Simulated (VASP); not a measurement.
EuS: band structure with LDA

**The experiment to reproduce.**

From “Crystal-field mediated electronic transitions of EuS up to 35 GPa”, 2022, pmc:8786971, for a powder of EuS at 300 K: band gap 1.72 eV (optical).

Crystal: EuS.

```
Eu S
1.0
     0.00000    2.97850    2.97850
     2.97850    0.00000    2.97850
     2.97850    2.97850    0.00000
Eu S
1 1
Cartesian
  0.0000 0.0000 0.0000
  2.9785 2.9785 2.9785
```

```
Program                : VASP 6.6.1
Task                   : band structure
Functional             : LDA
Potentials or basis    : VASP PAW PBE potentials, release 64 (Eu, S)
Cutoff                 : 520 eV
k mesh                 : 8 × 8 × 8
Occupations            : fermi-dirac, width 0.05 eV
Spin                   : collinear spin, ferromagnetic start
Starting moments       : [7.0, 0.0] μB
Further INCAR settings : ALGO = Normal; EDIFF = 1e-07; NBANDS = 22
```

```json
{
  "Pressure": "-7.6 GPa",
  "Band gap along the path": "none (metal or under the smearing width)",
  "Net moment": "6.95 μB per cell",
  "Site moments": "Eu +6.59; S -0.06 μB",
  "Valence electrons inside the program's atomic spheres": "Eu 14.68; S 3.69"
}
```

Levels at the corners of the path, in eV from the Fermi level:
Spin up:
```tsv
point	band 12	band 13	band 14	band 15	band 16	band 17	band 18	band 19
Γ	-0.26	0.06	0.06	0.06	0.77	1.02	1.02	1.02
X	-0.32	-0.32	-0.28	-0.09	-0.09	3.04	3.15	4.46
X	-0.32	-0.32	-0.28	-0.09	-0.09	3.04	3.15	4.46
W	-0.34	-0.30	-0.28	-0.25	1.89	1.89	3.51	3.90
W	-0.34	-0.30	-0.28	-0.25	1.89	1.89	3.51	3.90
K	-0.33	-0.32	-0.28	-0.22	0.78	3.62	3.97	4.01
K	-0.33	-0.32	-0.28	-0.22	0.78	3.62	3.97	4.01
Γ	-0.26	0.06	0.06	0.06	0.77	1.02	1.02	1.02
Γ	-0.26	0.06	0.06	0.06	0.77	1.02	1.02	1.02
L	-0.31	-0.31	-0.28	-0.26	2.97	3.19	3.58	3.58
L	-0.31	-0.31	-0.28	-0.26	2.97	3.19	3.58	3.58
U	-0.33	-0.32	-0.28	-0.22	0.78	3.62	3.97	4.01
U	-0.33	-0.32	-0.28	-0.22	0.78	3.62	3.97	4.01
W	-0.34	-0.30	-0.28	-0.25	1.89	1.89	3.51	3.90
W	-0.34	-0.30	-0.28	-0.25	1.89	1.89	3.51	3.90
L	-0.31	-0.31	-0.28	-0.26	2.97	3.19	3.58	3.58
L	-0.31	-0.31	-0.28	-0.26	2.97	3.19	3.58	3.58
K	-0.33	-0.32	-0.28	-0.22	0.78	3.62	3.97	4.01
U	-0.33	-0.32	-0.28	-0.22	0.78	3.62	3.97	4.01
X	-0.32	-0.32	-0.28	-0.09	-0.09	3.04	3.15	4.46
```
Spin down:
| point | band 5 | band 6 | band 7 | band 8 | band 9 | band 10 | band 11 | band 12 |
| --- | --- | --- | --- | --- | --- | --- | --- | --- |
| Γ | -13.33 | -2.52 | -2.52 | -2.52 | 1.18 | 1.66 | 1.66 | 1.66 |
| X | -12.97 | -3.70 | -2.88 | -2.88 | -0.35 | 3.71 | 3.84 | 3.84 |
| X | -12.97 | -3.70 | -2.88 | -2.88 | -0.35 | 3.71 | 3.84 | 3.84 |
| W | -12.73 | -3.91 | -3.50 | -3.50 | 2.04 | 2.04 | 3.88 | 3.93 |
| W | -12.73 | -3.91 | -3.50 | -3.50 | 2.04 | 2.04 | 3.88 | 3.93 |
| K | -12.74 | -3.92 | -3.62 | -3.30 | 0.95 | 3.44 | 3.77 | 3.85 |
| K | -12.74 | -3.92 | -3.62 | -3.30 | 0.95 | 3.44 | 3.77 | 3.85 |
| Γ | -13.33 | -2.52 | -2.52 | -2.52 | 1.18 | 1.66 | 1.66 | 1.66 |
| Γ | -13.33 | -2.52 | -2.52 | -2.52 | 1.18 | 1.66 | 1.66 | 1.66 |
| L | -12.35 | -5.15 | -3.69 | -3.69 | 2.63 | 3.70 | 3.70 | 3.85 |
| L | -12.35 | -5.15 | -3.69 | -3.69 | 2.63 | 3.70 | 3.70 | 3.85 |
| U | -12.74 | -3.92 | -3.62 | -3.30 | 0.95 | 3.44 | 3.77 | 3.85 |
| U | -12.74 | -3.92 | -3.62 | -3.30 | 0.95 | 3.44 | 3.77 | 3.85 |
| W | -12.73 | -3.91 | -3.50 | -3.50 | 2.04 | 2.04 | 3.88 | 3.93 |
| W | -12.73 | -3.91 | -3.50 | -3.50 | 2.04 | 2.04 | 3.88 | 3.93 |
| L | -12.35 | -5.15 | -3.69 | -3.69 | 2.63 | 3.70 | 3.70 | 3.85 |
| L | -12.35 | -5.15 | -3.69 | -3.69 | 2.63 | 3.70 | 3.70 | 3.85 |
| K | -12.74 | -3.92 | -3.62 | -3.30 | 0.95 | 3.44 | 3.77 | 3.85 |
| U | -12.74 | -3.92 | -3.62 | -3.30 | 0.95 | 3.44 | 3.77 | 3.85 |
| X | -12.97 | -3.70 | -2.88 | -2.88 | -0.35 | 3.71 | 3.84 | 3.84 |

Wall time 3.5 min on 1 thread of AMD EPYC 9R14 (Zen 4), with other jobs on the host, peak memory 0.22 GiB.

Against the measured gap of EuS, 1.72 eV (optical; 300 K; powder; “Crystal-field mediated electronic transitions of EuS up to 35 GPa”, 2022, pmc:8786971), the calculated 0.00 eV is off by -1.72 eV. So large a miss can be the level of theory's own, or it may mean another phase, state or a wrong row. Spin-orbit coupling on Eu is left out. The value is that of LDA, without temperature or zero-point motion. Semilocal functionals fall short of measured gaps as a rule. The run's magnetic order (collinear spin, ferromagnetic start) needn't be the measured crystal's.

Caveat: the PAW data sets were made with another functional, which shifts forces and pressure a little; spin-orbit coupling is left out, which moves the levels of the heavy elements; a cell with one magnetic atom can't hold antiferromagnetic order, which such compounds often take; without U or exact exchange the f levels are misplaced, which can close gaps and shift moments and volumes. The state reached can hang on the start; a lower one may exist.
